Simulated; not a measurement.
**Cs₂O: what symmetry allows forces and stress to be**

```xyz
3
Lattice="2.1590 1.2465 6.2322 -2.1590 1.2465 6.2322 0.0000 -2.4930 6.2322" Properties=species:S:1:pos:R:3 pbc="T T T"
Cs    0.0000    0.0000    4.7502
Cs    0.0000    0.0000   13.9464
O     0.0000    0.0000    0.0000
```

All numbers below come from DFT PBE, scalar-relativistic, plane waves, PAW.

Plane waves to 420 eV, a k mesh through Γ of 9×9×9 on the computed 3-atom cell and Gaussian smearing (0.02 eV); no spin polarisation.

This distorted cell has space group R-3m, with 12 operations.

Question: Without a calculation: in which directions can each atom feel a force?

Answer: A force must be left unchanged by every operation that keeps its atom in place, so it lies in the space that those operations leave fixed. Atoms that the group maps onto each other feel forces of one size.
```tsv
atom	site symmetry	operations at the site	equivalent to atom	allowed force (Cartesian)
Cs1	3m	6	1	along (0.00, 0.00, 1.00)
Cs2	3m	6	1	along (0.00, 0.00, 1.00)
O3	-3m	12	3	none
```

That leaves 1 independent force component of 9. A relaxation in this cell that keeps the symmetry moves the atoms in these directions alone.

Question: And the stress tensor?

Answer: It must be invariant under the point group, which leaves 2 independent components: yz, xz, xy vanish; xx = yy.

Question: Do the computed values obey this?

Answer: Yes. Forces (eV/Å):
```
Cs1  0.000  0.000  0.171
Cs2  0.000  0.000 -0.171
O3   0.000  0.000  0.000
```

Stress (GPa, compression positive, xx yy zz yz xz xy): 0.03 0.03 0.70 0.00 0.00 0.00. The program imposes the same operations on density, forces and stress, so this confirms the analysis and is no independent test of the calculation.

Cost: the PBE single point behind this (3 atoms in its input) took 9.9 s (wall time) on one thread (processor not recorded). The program was a development build.
